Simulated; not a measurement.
**CaGaSiH: vacancy hop by nudged elastic band**

Input:

```yaml
crystal:
  lattice:
    - [8.16599761, 2.08e-06, 0.0]
    - [-4.082998, 7.07196184, 0.0]
    - [0.0, 0.0, 4.753367]
  atoms:
    - { symbol: H, position: [0.33245064, 0.16600957, 0.92927688] }
    - { symbol: Si, position: [0.16750509, 0.33413616, 0.43771208] }
    - { symbol: Ga, position: [0.33246701, 0.16654793, 0.55858117] }
    - { symbol: Ca, position: [-0.00047077, -0.00239779, 0.00510676] }
    - { symbol: H, position: [0.33253478, 0.66494899, 0.92965142] }
    - { symbol: Si, position: [0.17033196, 0.83805927, 0.43586491] }
    - { symbol: Ga, position: [0.33214299, 0.67068945, 0.54907607] }
    - { symbol: Ca, position: [-0.00125627, 0.50392909, -0.00237135] }
    - { symbol: H, position: [0.83983025, 0.16891324, 0.92645437] }
    - { symbol: Si, position: [0.67073263, 0.33595617, 0.43349302] }
    - { symbol: Ga, position: [0.83062051, 0.1650299, 0.5629321] }
    - { symbol: Ca, position: [0.49689666, -0.0011385, 0.00246689] }
    - { symbol: Si, position: [0.6698805, 0.8379243, 0.43885785] }
    - { symbol: Ga, position: [0.83716598, 0.66500198, 0.56545787] }
    - { symbol: Ca, position: [0.50278706, 0.49990075, 0.00595684] }
kpoints:
  mp_grid: { grid: [2, 2, 3] }
magnetization:
  spin_polarized: false
scf:
  occupations: { method: fermi_dirac, width: 0.05 }
hamiltonian:
  pseudopotentials: { kind: paw }
  xc: pbe
basis:
  ecutwfc: 420
neb:
  images: 5
  relax_end_points: true
  climbing: true
  f_tol: 0.05
  max_iterations: 40
  order_check: false
  final_atoms:
    - { symbol: H, position: [0.33245064, 0.16600957, 0.92927688] }
    - { symbol: Si, position: [0.16750509, 0.33413616, 0.43771208] }
    - { symbol: Ga, position: [0.33246701, 0.16654793, 0.55858117] }
    - { symbol: Ca, position: [-0.00047077, -0.00239779, 0.00510676] }
    - { symbol: H, position: [0.83349418, 0.6677757, 0.926421] }
    - { symbol: Si, position: [0.17033196, 0.83805927, 0.43586491] }
    - { symbol: Ga, position: [0.33214299, 0.67068945, 0.54907607] }
    - { symbol: Ca, position: [-0.00125627, 0.50392909, -0.00237135] }
    - { symbol: H, position: [0.83983025, 0.16891324, 0.92645437] }
    - { symbol: Si, position: [0.67073263, 0.33595617, 0.43349302] }
    - { symbol: Ga, position: [0.83062051, 0.1650299, 0.5629321] }
    - { symbol: Ca, position: [0.49689666, -0.0011385, 0.00246689] }
    - { symbol: Si, position: [0.6698805, 0.8379243, 0.43885785] }
    - { symbol: Ga, position: [0.83716598, 0.66500198, 0.56545787] }
    - { symbol: Ca, position: [0.50278706, 0.49990075, 0.00595684] }
```

Run with:

```bash
dft run input.yaml --threads 4 --pin off --max-ram 8192MiB --backend cpu --events-out ev --progress --plain --runs-dir out
```

Origin of the cell: a database entry, scaled a little.

The cell is 2×2×1 cells of CaGaSiH with one H taken out; atom 5 (H) hops into the empty site, 4.08 Å away before the end points are relaxed. All atoms were shaken by about 0.02 Å first.

Output (shortened):

```
Warning: neb: disabling space-group detection — the band's intermediate images generally break the endpoint symmetry, so no spatial operation reduces the k-mesh or symmetrises the density, ex […]
Pseudopotentials: kind: paw
Pseudopotential: H, paw, valence charge 1, recommended cutoff 420 eV (normal), H.paw
Pseudopotential: Si, paw, valence charge 4, recommended cutoff 420 eV (normal), Si.paw
Pseudopotential: Ga, paw, valence charge 13, recommended cutoff 420 eV (normal), Ga.paw
Pseudopotential: Ca, paw, valence charge 10, recommended cutoff 420 eV (normal), Ca.paw
Functional definition: PBE
  exchange = pbe_x(kappa = kappa, mu = beta*pi^2/3)
  correlation = pbe_c(beta = beta)
parallel-image band execution: 4 concurrent image workers
NEB image 0
Crystal: 15 atoms, lattice volume = 274.505 Å³
[… 12 lines left out …]
Initial density: superposition of atomic densities (neutral atoms: chi_scale 0, normalization atom), corrected by the library's trained network
Functional: x = pbe(κ = 0.804, μ = 0.219515), c = pbe(β = 0.066725)
SCF iter   1: F=—  HF=-24995.465522 eV  Δρ=2.05e-3  dr2=2.11e-2  defer=4
SCF iter   2: F=—  HF=-24995.465225 eV  Δρ=1.33e-3  dr2=9.57e-3  defer=8
SCF iter   3: F=—  HF=-24995.464239 eV  Δρ=5.09e-4  dr2=7.83e-4  defer=8
[… 3 lines left out …]
SCF iter   7: F=—  HF=-24995.464021 eV  Δρ=8.63e-6  dr2=2.82e-7  defer=8
SCF iter   8: F=—  HF=-24995.464021 eV  Δρ=5.91e-6  dr2=1.08e-7
SCF iter   9: F=-24995.464021 eV  HF=-24995.464021 eV  Δρ=2.08e-6  dr2=2.64e-8
NEB iter   1: max|band force component| = 1.277e1 eV/Å  barrier→ = 5.0683 eV  barrier← = 5.0683 eV  Δτ_max = 0.2000 Å  (69 SCF iters)
NEB iter   2: max|band force component| = 6.445e0 eV/Å  barrier→ = 2.8412 eV  barrier← = 2.8412 eV  Δτ_max = 0.1964 Å  (50 SCF iters)
NEB iter   3: max|band force component| = 3.506e0 eV/Å  barrier→ = 1.7054 eV  barrier← = 1.7054 eV  Δτ_max = 0.2000 Å  (50 SCF iters)
NEB iter   4: max|band force component| = 2.141e0 eV/Å  barrier→ = 1.1251 eV  barrier← = 1.1251 eV  Δτ_max = 0.2000 Å  (47 SCF iters)
NEB iter   5: max|band force component| = 1.184e0 eV/Å  barrier→ = 0.7838 eV  barrier← = 0.7838 eV  Δτ_max = 0.2000 Å  (38 SCF iters)
NEB iter   6: max|band force component| = 7.491e-1 eV/Å  barrier→ = 0.6527 eV  barrier← = 0.6527 eV  Δτ_max = 0.1990 Å  (42 SCF iters)
NEB iter   7: max|band force component| = 3.984e-1 eV/Å  barrier→ = 0.5710 eV  barrier← = 0.5709 eV  CI = image 4  Δτ_max = 0.2000 Å  (40 SCF iters)
NEB iter   8: max|band force component| = 6.635e-1 eV/Å  barrier→ = 0.6308 eV  barrier← = 0.6308 eV  CI = image 4  Δτ_max = 0.1006 Å  (41 SCF iters)
NEB iter   9: max|band force component| = 4.975e-1 eV/Å  barrier→ = 0.6390 eV  barrier← = 0.6390 eV  CI = image 4  Δτ_max = 0.0991 Å  (37 SCF iters)
NEB iter  10: max|band force component| = 1.732e-1 eV/Å  barrier→ = 0.6286 eV  barrier← = 0.6285 eV  CI = image 4  Δτ_max = 0.0707 Å  (36 SCF iters)
NEB iter  11: max|band force component| = 6.917e-2 eV/Å  barrier→ = 0.6266 eV  barrier← = 0.6266 eV  CI = image 4  Δτ_max = 0.0208 Å  (34 SCF iters)
NEB iter  12: max|band force component| = 3.252e-2 eV/Å  barrier→ = 0.6259 eV  barrier← = 0.6259 eV  CI = image 4  Δτ_max = 0.0000 Å  (32 SCF iters)
--- NEB band (7 images, 12 band iterations, 516 SCF iterations, 71 more in tests of the images' electronic states and relaxations of end points) ---
  forward barrier  = 0.625948 eV
  backward barrier = 0.625916 eV
  lagrangian_above_aufbau_ev (what the smearing adds, to first order; not taken off the barriers): saddle image -0.017596 eV, end points -0.047601 and -0.048100 eV
  climbing image's point = of an order that was not read
  energies are F+E_penalty+E_count in eV, relative to image 0
  image     s (Å)  Δ vs image 0  max|band force component| (eV/Å)
      0    0.0000      0.000000                                 —
      1    0.9766      0.429375                          5.160e-3
      2    1.9533      0.401442                          7.720e-3
      3    2.9300      0.275690                          3.252e-2
  *   4    3.9066      0.625948                          2.744e-2
      5    4.5999      0.233262                          1.344e-2
      6    5.2932      0.000032                                 —
```

The converged band:

| image | path over all atoms (Å) | ΔF (eV) | H x | y | z (Å) |
| --- | --- | --- | --- | --- | --- |
| 0 | 0.00 | 0.000 | 0.00 | 4.76 | 4.41 |
| 1 | 0.98 | 0.429 | 0.77 | 5.15 | 4.57 |
| 2 | 1.95 | 0.401 | 1.44 | 5.53 | 5.13 |
| 3 | 2.93 | 0.276 | 2.30 | 5.73 | 5.18 |
| 4 | 3.91 | 0.626 | 3.05 | 5.29 | 4.86 |
| 5 | 4.60 | 0.233 | 3.55 | 5.01 | 4.51 |
| 6 | 5.29 | 0.000 | 4.09 | 4.76 | 4.41 |

Relaxed start, forces in eV/Å:

```xyz
15
Lattice="8.166 0.000 0.000 -4.083 7.072 0.000 0.000 0.000 4.753" Properties=species:S:1:pos:R:3:forces:R:3 pbc="T T T" image=0
H     2.077    1.167    4.407    0.001    0.000    0.002
Si    0.004    2.364    2.156    0.000    0.000   -0.006
Ga    2.062    1.175    2.626    0.002   -0.001    0.003
Ca    0.004    0.043    0.016    0.000    0.003   -0.004
H     0.004    4.758    4.407    0.000    0.000    0.002
Si   -2.060    5.887    2.065    0.000    0.001    0.001
Ga    0.004    4.741    2.626    0.001    0.001    0.003
Ca   -2.006    3.524    0.016    0.003   -0.001   -0.005
H     6.097    1.167    4.408   -0.001    0.000    0.001
Si    4.087    2.389    2.065    0.000    0.000    0.002
Ga    6.111    1.175    2.626   -0.001   -0.001    0.003
Ca    4.087    0.006   -0.007    0.000    0.000   -0.001
Si    2.068    5.887    2.065    0.000    0.000    0.001
Ga    4.087    4.721    2.729    0.000    0.000    0.002
Ca    2.014    3.524    0.016   -0.003   -0.002   -0.004
```

Highest image (4), forces in eV/Å:

```xyz
15
Lattice="8.166 0.000 0.000 -4.083 7.072 0.000 0.000 0.000 4.753" Properties=species:S:1:pos:R:3:forces:R:3 pbc="T T T" image=4
H     2.062    1.122    4.359   -0.009    0.003   -0.005
Si   -0.022    2.363    2.191   -0.005    0.002    0.008
Ga    2.044    1.131    2.531    0.009    0.000    0.003
Ca    0.054    0.106   -0.014    0.014   -0.018    0.006
H     3.049    5.290    4.861    0.006    0.000    0.001
Si   -2.115    5.825    2.078   -0.006    0.001    0.001
Ga    0.007    4.756    2.575    0.001    0.007   -0.003
Ca   -2.021    3.447    0.004   -0.011    0.010   -0.007
H     6.078    1.040    4.321    0.005   -0.004    0.005
Si    4.079    2.391    2.112   -0.015    0.006   -0.003
Ga    6.094    1.099    2.524   -0.012   -0.004   -0.004
Ca    4.013    0.031   -0.019   -0.006    0.009    0.004
Si    2.072    5.804    1.825    0.007   -0.007   -0.008
Ga    4.016    4.729    2.875   -0.006    0.000   -0.001
Ca    1.945    3.406   -0.011    0.027   -0.005    0.002
```

Relaxed end, forces in eV/Å:

```xyz
15
Lattice="8.166 0.000 0.000 -4.083 7.072 0.000 0.000 0.000 4.753" Properties=species:S:1:pos:R:3:forces:R:3 pbc="T T T" image=6
H     2.015    1.169    4.406   -0.002   -0.001    0.003
Si    0.003    2.391    2.063    0.000   -0.001    0.005
Ga    2.028    1.177    2.627    0.002    0.001   -0.005
Ca    0.003    0.008   -0.007    0.000   -0.001   -0.001
H     4.087    4.757    4.407    0.000    0.002    0.002
Si   -2.016    5.888    2.063   -0.001    0.000    0.005
Ga    0.004    4.722    2.730    0.000    0.000   -0.004
Ca   -2.068    3.526    0.015   -0.002   -0.001   -0.003
H     6.158    1.169    4.406    0.002   -0.001    0.003
Si    4.086    2.365    2.147    0.000    0.000    0.005
Ga    6.145    1.177    2.627   -0.001    0.000   -0.005
Ca    4.087    0.042    0.015    0.000    0.003   -0.003
Si    2.023    5.888    2.064    0.001    0.000    0.005
Ga    4.087    4.742    2.627   -0.001   -0.001   -0.004
Ca    2.075    3.526    0.015    0.002   -0.001   -0.003
```

Barrier of this path: 0.63 eV forwards, 0.63 eV backwards, after 12 band iterations.

Caveats: no moments, though an odd count or open d shells may carry them; the k mesh is coarse if the cell is a metal; a small cell with a neutral vacancy and no spin, whose shape can make like sites unlike; the cell is held at a rescaled volume, and strain moves barriers; the hop was drawn among near neighbours and need not be the easiest path; few images and a loose tolerance, and neither the top nor the ends were tested for their order; the path has more than one hump.

It ran for 6.3 min on 4 threads of Arm Neoverse V1 (shared host), peak memory 1.5 GiB, from the program's own first density.
